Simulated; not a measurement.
Method: DFT PBE, scalar-relativistic, plane waves, PAW.

Settings: cutoff 420 eV, Γ-centred mesh 9×9×9 on the computed 3-atom cell, Gaussian smearing of 0.02 eV; no spin polarisation.

```yaml
crystal:
  lattice:
    - [2.13952, 1.23527, 6.25750]
    - [-1.92739, 1.20620, 6.19183]
    - [0.08089, -2.27227, 6.19182]
  atoms:
    - { symbol: Cs, position: [0.23492, 0.25174, 0.26702] }
    - { symbol: Cs, position: [0.76508, 0.73298, 0.74826] }
    - { symbol: O, position: [0.00000, 0.01528, 0.98472] }
```

(1) Is this geometry at equilibrium? Which atom feels the largest force?

(2) Give all forces and the stress.

Answers

(1) It isn't. Atom 3 (O) feels (0.11, -0.19, 0.00) eV/Å, 0.214 eV/Å in size.

(2)
```csv
atom,Fx,Fy,Fz
Cs1,0.091,0.176,0.028
Cs2,-0.198,0.009,-0.028
O3,0.107,-0.185,0.000
```
Stress (GPa, compression positive):
```
 3.30 -0.23 -0.78
-0.23  3.56 -0.45
-0.78 -0.45  3.53
```

Cost: the PBE single point behind this (3 atoms in its input) needed 43 s on one thread (processor not recorded). The program was a development build.
